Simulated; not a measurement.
The calculation used an electronic-structure code, DFT PBEsol, scalar-relativistic, plane waves, PAW.

Settings: cutoff 420 eV, Γ-centred mesh 14×14×14 on the computed 2-atom cell, Gaussian smearing of 0.10 eV; no spin polarisation.

```
Sc C
1.0
    -0.00429    2.39924    2.41264
     2.37080   -0.00429    2.41264
     2.36651    2.39496    0.00000
Sc C
1 1
Cartesian
  0.0000 0.0000 -0.0309
  2.3665 2.3950 2.4435
```

(1) Is this geometry at equilibrium? Which atom feels the largest force?

(2) Give all forces and the stress.

Results:

(1) It isn't. Atom 1 (Sc) feels (0.00, 0.00, 0.26) eV/Å, 0.259 eV/Å in size, and symmetry-related atoms feel the same size.

(2)
| atom | Fx | Fy | Fz |
| --- | --- | --- | --- |
| Sc1 | 0.000 | 0.000 | 0.259 |
| C2 | 0.000 | 0.000 | -0.259 |
Stress (GPa, compression positive):
```
-11.79   0.19   0.00
  0.19 -13.63   0.00
  0.00   0.00 -13.89
```

The PBEsol single point behind this (2 atoms in its input) took 58 s on one thread (processor not recorded). Command: `dft run input.yaml --threads 1 --pin off --max-ram 1331MiB --backend cpu --events-out ev --progress --plain --runs-dir out`. The program was a development build.
